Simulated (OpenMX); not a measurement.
# Ge (Fd-3m) in OpenMX: reference runs

Reference runs on Ge: the cell as given and a disturbed copy.

Program: OpenMX 3.8.5. These are calculated values, not measurements. Logs are shortened: lines on timing, memory, paths and dates and some standing lists are left out, and cuts for length are marked.

## 1. The crystal as given

The structure is cubic, space group Fd-3m (No. 227). The conventional cell has a = 5.658 Å, b = 5.658 Å, c = 5.658 Å, α = 90.00°, β = 90.00°, γ = 90.00°. Around Ge (site symmetry -43m) lie 4 Ge at 2.45 Å.

## 2. Single point, PBE

Input file Ge.dat:

```
System.CurrrentDirectory             ./
System.Name                          Ge
DATA.PATH                            ./DFT_DATA13
level.of.stdout                      1
level.of.fileout                     0
Species.Number                       1
<Definition.of.Atomic.Species
  Ge  Ge7.0-s3p2d2           Ge_PBE13
Definition.of.Atomic.Species>

Atoms.Number                         2
Atoms.SpeciesAndCoordinates.Unit     FRAC
<Atoms.SpeciesAndCoordinates
    1  Ge    0.7500000000    0.7500000000    0.7500000000   2.000  2.000
    2  Ge    0.5000000000    0.5000000000    0.5000000000   2.000  2.000
Atoms.SpeciesAndCoordinates>

Atoms.UnitVectors.Unit               Ang
<Atoms.UnitVectors
     0.0000000000    2.8289100000    2.8289100000
     2.8289100000    0.0000000000    2.8289100000
     2.8289100000    2.8289100000    0.0000000000
Atoms.UnitVectors>

scf.XcType                           GGA-PBE
scf.SpinPolarization                 off
scf.ElectronicTemperature            580.226
scf.energycutoff                     260.0
scf.maxIter                          100
scf.EigenvalueSolver                 band
scf.Kgrid                            9 9 9
scf.Mixing.Type                      rmm-diisk
scf.Init.Mixing.Weight               0.05
scf.Min.Mixing.Weight                0.001
scf.Max.Mixing.Weight                0.3
scf.Mixing.History                   25
scf.Mixing.StartPulay                8
scf.criterion                        1.0e-8
scf.stress.tensor                    on
MD.Type                              nomd
```

Potentials or basis: OpenMX 2013 PBE set, Ge7.0-s3p2d2, grid cutoff 260 Ry.

Started as:

```
> openmx Ge.dat -nt 1 > Ge.std
```

Ge.out:

```text
Required cutoff energy (Ryd) for 3D-grids = 260.0000
      Used cutoff energy (Ryd) for 3D-grids = 265.2315, 265.2315, 265.2315
  Num. of grids of a-, b-, and c-axes = 32, 32, 32

  Num.Grid1.    32
  Num.Grid2.    32
  Num.Grid3.    32

  Cell_Volume =    305.551130993487 (Bohr^3)
  GridVol     =      0.009324680511 (Bohr^3)
  Cell vectors (bohr) of the grid cell (gtv)
    gtv_a =  0.000000000000,  0.167058273323,  0.167058273323
    gtv_b =  0.167058273323,  0.000000000000,  0.167058273323
    gtv_c =  0.167058273323,  0.167058273323,  0.000000000000
    |gtv_a| =  0.236256075841
    |gtv_b| =  0.236256075841
    |gtv_c| =  0.236256075841

***********************************************************

***********************************************************
                  SCF history at MD= 1
***********************************************************

   SCF=   1  NormRD=  1.000000000000  Uele= -3.016345340387
   SCF=   2  NormRD=  0.329606618022  Uele= -3.013126353913
   SCF=   3  NormRD=  0.311336302172  Uele= -3.010092943361
   SCF=   4  NormRD=  0.219056187633  Uele= -2.994329823911
   SCF=   5  NormRD=  0.154258955792  Uele= -2.983087667357
   SCF=   6  NormRD=  0.108740021407  Uele= -2.975112384465
   SCF=   7  NormRD=  0.076733302091  Uele= -2.969461741285
   SCF=   8  NormRD=  0.054202913656  Uele= -2.965455284336
   SCF=   9  NormRD=  0.001196729259  Uele= -2.955718663352
   SCF=  10  NormRD=  0.000139379298  Uele= -2.955456806842
   SCF=  11  NormRD=  0.000001958431  Uele= -2.955440408940
   SCF=  12  NormRD=  0.000000137829  Uele= -2.955441068706
   SCF=  13  NormRD=  0.000000045395  Uele= -2.955441036414
   SCF=  14  NormRD=  0.000000013167  Uele= -2.955441020341
   SCF=  15  NormRD=  0.000000002577  Uele= -2.955441014964

***********************************************************
        Total energy (Hartree) at MD = 1
***********************************************************

  Uele.         -2.955441014964

  Ukin.          2.888000486569
  UH0.        -139.626019764216
  UH1.           0.008325579923
  Una.          -3.773123285776
  Unl.           1.224679939013
  Uxc0.         -2.551553443693
  Uxc1.         -2.551553443693
  Ucore.       134.093015454122
  Uhub.          0.000000000000
  Ucs.           0.000000000000
  Uzs.           0.000000000000
  Uzo.           0.000000000000
  Uef.           0.000000000000
  UvdW           0.000000000000
  Utot.        -10.288228477751

  Note:
[... 19 lines left out ...]
  (see also PRB 72, 045121(2005) for the energy contributions)

  Chemical potential (Hartree)      -0.158428647923

***********************************************************
           Eigenvalues (Hartree) of SCF KS-eq.
***********************************************************

   Chemical Potential (Hatree) =  -0.15842864792347
   Number of States            =   7.99999999999995
   Eigenvalues
              Up-spin           Down-spin

   kloop=0
   k1=  -0.44444 k2=  -0.44445 k3=  -0.44444

    1   -0.56002636946551  -0.56002636946551
    2   -0.43363342587250  -0.43363342587250
    3   -0.21227652608238  -0.21227652608238
    4   -0.21227632347145  -0.21227632347145
    5   -0.15235984092014  -0.15235984092014
    6   -0.01854657676612  -0.01854657676612
    7   -0.01854633409558  -0.01854633409558
    8    0.13658068222930   0.13658068222930
    9    0.20894784528969   0.20894784528969
   10    0.25361661054576   0.25361661054576
   [... 28 higher levels ...]

   kloop=1
   k1=  -0.44444 k2=  -0.44445 k3=  -0.33333

    1   -0.56226810420227  -0.56226810420227
    2   -0.42141822805846  -0.42141822805846
    3   -0.24724262849014  -0.24724262849014
    4   -0.22497264205838  -0.22497264205838
    5   -0.11021368443600  -0.11021368443600
    6   -0.02878757174681  -0.02878757174681
    7    0.00831768226823   0.00831768226823
    8    0.09955203872403   0.09955203872403
    9    0.19484221316230   0.19484221316230
   10    0.24236620897053   0.24236620897053
   [... 28 higher levels ...]

   [... 362 further k-points ...]

   kloop=364
   k1=   0.00000 k2=  -0.00000 k3=   0.00000

    1   -0.62971593422868  -0.62971593422868
    2   -0.16075541201106  -0.16075541201106
    3   -0.16074522836294  -0.16074522836294
    4   -0.16074521737741  -0.16074521737741
    5   -0.15769368625558  -0.15769368625558
    6   -0.06497699209579  -0.06497699209579
    7   -0.06491225917358  -0.06491225917358
    8   -0.06491225812756  -0.06491225812756
    9    0.10743133223624   0.10743133223624
   10    0.21080518595072   0.21080518595072
   [... 28 higher levels ...]

***********************************************************
                   Mulliken populations
***********************************************************

  Total spin moment (muB)   0.000000000

                    Up spin      Down spin     Sum           Diff
      1   Ge      2.000000000  2.000000000   4.000000000   0.000000000
      2   Ge      2.000000000  2.000000000   4.000000000   0.000000000

 Sum of MulP: up   =     4.00000 down          =     4.00000
              total=     8.00000 ideal(neutral)=     8.00000

  Decomposed Mulliken populations

    1   Ge          Up spin      Down spin     Sum           Diff
            multiple
  s           0    0.801710363  0.801710363   1.603420726   0.000000000
   sum over m      0.801710363  0.801710363   1.603420726   0.000000000
  s           1    0.016460390  0.016460390   0.032920779   0.000000000
   sum over m      0.016460390  0.016460390   0.032920779   0.000000000
  s           2   -0.002974474 -0.002974474  -0.005948948   0.000000000
   sum over m     -0.002974474 -0.002974474  -0.005948948   0.000000000
   sum over m+mul  0.815196279  0.815196279   1.630392557   0.000000000
  px          0    0.371791619  0.371791619   0.743583239   0.000000000
  py          0    0.371791817  0.371791817   0.743583635   0.000000000
  pz          0    0.371791840  0.371791840   0.743583681   0.000000000
   sum over m      1.115375277  1.115375277   2.230750554   0.000000000
  px          1   -0.004707839 -0.004707839  -0.009415678   0.000000000
  py          1   -0.004707771 -0.004707771  -0.009415543   0.000000000
  pz          1   -0.004707764 -0.004707764  -0.009415528   0.000000000
   sum over m     -0.014123374 -0.014123374  -0.028246749   0.000000000
   sum over m+mul  1.101251903  1.101251903   2.202503805   0.000000000
  d3z^2-r^2   0    0.020291411  0.020291411   0.040582823   0.000000000
  dx^2-y^2    0    0.020291480  0.020291480   0.040582960   0.000000000
  dxy         0    0.021678942  0.021678942   0.043357884   0.000000000
  dxz         0    0.021678933  0.021678933   0.043357866   0.000000000
  dyz         0    0.021678945  0.021678945   0.043357890   0.000000000
   sum over m      0.105619711  0.105619711   0.211239423   0.000000000
  d3z^2-r^2   1   -0.003868464 -0.003868464  -0.007736928   0.000000000
  dx^2-y^2    1   -0.003868473 -0.003868473  -0.007736946   0.000000000
  dxy         1   -0.004776976 -0.004776976  -0.009553951   0.000000000
  dxz         1   -0.004776978 -0.004776978  -0.009553956   0.000000000
  dyz         1   -0.004777002 -0.004777002  -0.009554003   0.000000000
   sum over m     -0.022067893 -0.022067893  -0.044135785   0.000000000
   sum over m+mul  0.083551819  0.083551819   0.167103637   0.000000000

    2   Ge          Up spin      Down spin     Sum           Diff
            multiple
  s           0    0.801710363  0.801710363   1.603420726   0.000000000
   sum over m      0.801710363  0.801710363   1.603420726   0.000000000
  s           1    0.016460390  0.016460390   0.032920779   0.000000000
   sum over m      0.016460390  0.016460390   0.032920779   0.000000000
  s           2   -0.002974474 -0.002974474  -0.005948948   0.000000000
   sum over m     -0.002974474 -0.002974474  -0.005948948   0.000000000
   sum over m+mul  0.815196279  0.815196279   1.630392557   0.000000000
  px          0    0.371791619  0.371791619   0.743583239   0.000000000
  py          0    0.371791817  0.371791817   0.743583635   0.000000000
  pz          0    0.371791840  0.371791840   0.743583681   0.000000000
   sum over m      1.115375277  1.115375277   2.230750554   0.000000000
  px          1   -0.004707839 -0.004707839  -0.009415678   0.000000000
  py          1   -0.004707771 -0.004707771  -0.009415543   0.000000000
  pz          1   -0.004707764 -0.004707764  -0.009415528   0.000000000
   sum over m     -0.014123374 -0.014123374  -0.028246749   0.000000000
   sum over m+mul  1.101251903  1.101251903   2.202503805   0.000000000
  d3z^2-r^2   0    0.020291411  0.020291411   0.040582823   0.000000000
  dx^2-y^2    0    0.020291480  0.020291480   0.040582960   0.000000000
  dxy         0    0.021678942  0.021678942   0.043357884   0.000000000
  dxz         0    0.021678933  0.021678933   0.043357866   0.000000000
  dyz         0    0.021678945  0.021678945   0.043357890   0.000000000
   sum over m      0.105619711  0.105619711   0.211239423   0.000000000
  d3z^2-r^2   1   -0.003868464 -0.003868464  -0.007736928   0.000000000
  dx^2-y^2    1   -0.003868473 -0.003868473  -0.007736946   0.000000000
  dxy         1   -0.004776976 -0.004776976  -0.009553951   0.000000000
  dxz         1   -0.004776978 -0.004776978  -0.009553956   0.000000000
  dyz         1   -0.004777002 -0.004777002  -0.009554003   0.000000000
   sum over m     -0.022067893 -0.022067893  -0.044135785   0.000000000
   sum over m+mul  0.083551819  0.083551819   0.167103637   0.000000000

***********************************************************
       xyz-coordinates (Ang) and forces (Hartree/Bohr)
***********************************************************

<coordinates.forces
  2
    1    Ge     4.24336   4.24336   4.24336   0.000131457366  0.000131394558  0.000131433424
    2    Ge     2.82891   2.82891   2.82891  -0.000131457366 -0.000131394558 -0.000131433424
coordinates.forces>

***********************************************************
       Fractional coordinates of the final structure
***********************************************************

     1     Ge     0.75000000000000   0.75000000000000   0.75000000000000
     2     Ge     0.50000000000000   0.50000000000000   0.50000000000000
```

Run time: 52 s. Hardware: 1 thread of AMD EPYC 9R45 (Zen 5), shared host; peak memory 0.45 GiB.

Results:

```yaml
Free_energy: -279.9575 eV
Pressure: 5.4 GPa
Band_gap_on_the_k_mesh: 0.08 eV, direct
```

Levels at points of the mesh, in eV from the valence-band top:
| k point | band 1 | band 2 | band 3 | band 4 | band 5 | band 6 | band 7 | band 8 |
| --- | --- | --- | --- | --- | --- | --- | --- | --- |
| (0.00, 0.00, 0.00) | -12.76 | 0.00 | 0.00 | 0.00 | 0.08 | 2.61 | 2.61 | 2.61 |

Caveat: an odd mesh through Γ misses points on the zone boundary, where band edges often lie; the basis of atomic orbitals isn't converged, which shifts pressures, moduli and gaps.

## 3. Single point, PBE (atoms moved at random, drawn with an rms of 0.05 Å)

Ge.dat, as its differences from that of step 2:

```diff
@@ -13,4 +13,4 @@
 <Atoms.SpeciesAndCoordinates
-    1  Ge    0.7500000000    0.7500000000    0.7500000000   2.000  2.000
-    2  Ge    0.5000000000    0.5000000000    0.5000000000   2.000  2.000
+    1  Ge    0.7609660000    0.7332560000    0.7533390000   2.000  2.000
+    2  Ge    0.4934450000    0.4893950000    0.5101500000   2.000  2.000
 Atoms.SpeciesAndCoordinates>
```

Potentials or basis: OpenMX 2013 PBE set, Ge7.0-s3p2d2, grid cutoff 260 Ry.

Started as:

```
> openmx Ge.dat -nt 1 > Ge.std
```

Ge.out:

```text
Required cutoff energy (Ryd) for 3D-grids = 260.0000
      Used cutoff energy (Ryd) for 3D-grids = 265.2315, 265.2315, 265.2315
  Num. of grids of a-, b-, and c-axes = 32, 32, 32

  Num.Grid1.    32
  Num.Grid2.    32
  Num.Grid3.    32

  Cell_Volume =    305.551130993487 (Bohr^3)
  GridVol     =      0.009324680511 (Bohr^3)
  Cell vectors (bohr) of the grid cell (gtv)
    gtv_a =  0.000000000000,  0.167058273323,  0.167058273323
    gtv_b =  0.167058273323,  0.000000000000,  0.167058273323
    gtv_c =  0.167058273323,  0.167058273323,  0.000000000000
    |gtv_a| =  0.236256075841
    |gtv_b| =  0.236256075841
    |gtv_c| =  0.236256075841

***********************************************************

***********************************************************
                  SCF history at MD= 1
***********************************************************

   SCF=   1  NormRD=  1.000000000000  Uele= -3.016572935030
   SCF=   2  NormRD=  0.328704188378  Uele= -3.013371764833
   SCF=   3  NormRD=  0.310475037176  Uele= -3.010357536728
   SCF=   4  NormRD=  0.218353259295  Uele= -2.994685213764
   SCF=   5  NormRD=  0.153712211235  Uele= -2.983514699033
   SCF=   6  NormRD=  0.108326986380  Uele= -2.975594206615
   SCF=   7  NormRD=  0.076427013553  Uele= -2.969984596590
   SCF=   8  NormRD=  0.053978551852  Uele= -2.966008439640
   SCF=   9  NormRD=  0.001200491727  Uele= -2.956352438147
   SCF=  10  NormRD=  0.000152509287  Uele= -2.956094174607
   SCF=  11  NormRD=  0.000002774425  Uele= -2.956073382177
   SCF=  12  NormRD=  0.000001047700  Uele= -2.956073873749
   SCF=  13  NormRD=  0.000000059366  Uele= -2.956073732758
   SCF=  14  NormRD=  0.000000018319  Uele= -2.956073716589
   SCF=  15  NormRD=  0.000000006793  Uele= -2.956073714032

***********************************************************
        Total energy (Hartree) at MD = 1
***********************************************************

  Uele.         -2.956073714032

[... 123 lines left out ...]
   sum over m      1.114881884  1.114881884   2.229763768   0.000000000
  px          1   -0.004719465 -0.004719465  -0.009438929   0.000000000
  py          1   -0.004717185 -0.004717185  -0.009434370   0.000000000
  pz          1   -0.004715440 -0.004715440  -0.009430880   0.000000000
   sum over m     -0.014152090 -0.014152090  -0.028304180   0.000000000
   sum over m+mul  1.100729794  1.100729794   2.201459588   0.000000000
  d3z^2-r^2   0    0.020328176  0.020328176   0.040656351   0.000000000
  dx^2-y^2    0    0.020318886  0.020318886   0.040637771   0.000000000
  dxy         0    0.021742956  0.021742956   0.043485912   0.000000000
  dxz         0    0.021744017  0.021744017   0.043488033   0.000000000
  dyz         0    0.021743859  0.021743859   0.043487719   0.000000000
   sum over m      0.105877893  0.105877893   0.211755787   0.000000000
  d3z^2-r^2   1   -0.003883352 -0.003883352  -0.007766704   0.000000000
  dx^2-y^2    1   -0.003885372 -0.003885372  -0.007770743   0.000000000
  dxy         1   -0.004793374 -0.004793374  -0.009586748   0.000000000
  dxz         1   -0.004794447 -0.004794447  -0.009588895   0.000000000
  dyz         1   -0.004793199 -0.004793199  -0.009586398   0.000000000
   sum over m     -0.022149744 -0.022149744  -0.044299488   0.000000000
   sum over m+mul  0.083728149  0.083728149   0.167456299   0.000000000

    2   Ge          Up spin      Down spin     Sum           Diff
            multiple
  s           0    0.801966816  0.801966816   1.603933633   0.000000000
   sum over m      0.801966816  0.801966816   1.603933633   0.000000000
  s           1    0.016619003  0.016619003   0.033238006   0.000000000
   sum over m      0.016619003  0.016619003   0.033238006   0.000000000
  s           2   -0.002992299 -0.002992299  -0.005984599   0.000000000
   sum over m     -0.002992299 -0.002992299  -0.005984599   0.000000000
   sum over m+mul  0.815593520  0.815593520   1.631187040   0.000000000
  px          0    0.371580644  0.371580644   0.743161288   0.000000000
  py          0    0.371597300  0.371597300   0.743194600   0.000000000
  pz          0    0.371594583  0.371594583   0.743189166   0.000000000
   sum over m      1.114772527  1.114772527   2.229545055   0.000000000
  px          1   -0.004715361 -0.004715361  -0.009430722   0.000000000
  py          1   -0.004711613 -0.004711613  -0.009423225   0.000000000
  pz          1   -0.004718873 -0.004718873  -0.009437745   0.000000000
   sum over m     -0.014145847 -0.014145847  -0.028291693   0.000000000
   sum over m+mul  1.100626681  1.100626681   2.201253362   0.000000000
  d3z^2-r^2   0    0.020327193  0.020327193   0.040654385   0.000000000
  dx^2-y^2    0    0.020322108  0.020322108   0.040644215   0.000000000
  dxy         0    0.021741967  0.021741967   0.043483934   0.000000000
  dxz         0    0.021738287  0.021738287   0.043476574   0.000000000
  dyz         0    0.021739362  0.021739362   0.043478723   0.000000000
   sum over m      0.105868916  0.105868916   0.211737832   0.000000000
  d3z^2-r^2   1   -0.003885525 -0.003885525  -0.007771050   0.000000000
  dx^2-y^2    1   -0.003886762 -0.003886762  -0.007773524   0.000000000
  dxy         1   -0.004788770 -0.004788770  -0.009577539   0.000000000
  dxz         1   -0.004790957 -0.004790957  -0.009581914   0.000000000
  dyz         1   -0.004789152 -0.004789152  -0.009578304   0.000000000
   sum over m     -0.022141166 -0.022141166  -0.044282331   0.000000000
   sum over m+mul  0.083727750  0.083727750   0.167455501   0.000000000

***********************************************************
       xyz-coordinates (Ang) and forces (Hartree/Bohr)
***********************************************************

<coordinates.forces
  2
    1    Ge     4.20544   4.28383   4.22702   0.009616659732 -0.007978528840 -0.008409826255
    2    Ge     2.82762   2.83908   2.78037  -0.009608939323  0.007984998362  0.008399850391
coordinates.forces>

***********************************************************
       Fractional coordinates of the final structure
***********************************************************

     1     Ge     0.76096600000000   0.73325600000000   0.75333900000000
     2     Ge     0.49344500000000   0.48939500000000   0.51015000000000
```

It took 52 s on 1 thread of AMD EPYC 9R45 (Zen 5), shared host; peak memory 0.45 GiB.

Results:

* Free energy: -279.9359 eV
* Pressure: 5.6 GPa
* Largest force: 0.775 eV/Å
* Band gap on the k mesh: none (metal or under the smearing width)

Forces on the atoms (eV/Å):
```
Ge   0.495 -0.410 -0.432
Ge  -0.494  0.411  0.432
```

Levels at points of the mesh, in eV from the Fermi level:
| k point | band 2 | band 3 | band 4 | band 5 | band 6 | band 7 |
| --- | --- | --- | --- | --- | --- | --- |
| (0.00, 0.00, 0.00) | -0.42 | -0.02 | 0.05 | 0.09 | 2.37 | 2.39 |

Caveat: the basis of atomic orbitals isn't converged, which shifts pressures, moduli and gaps.

## 4. Against experiment

Step 2. The gap isn't set beside the measured one, since this odd mesh misses points on the zone boundary.
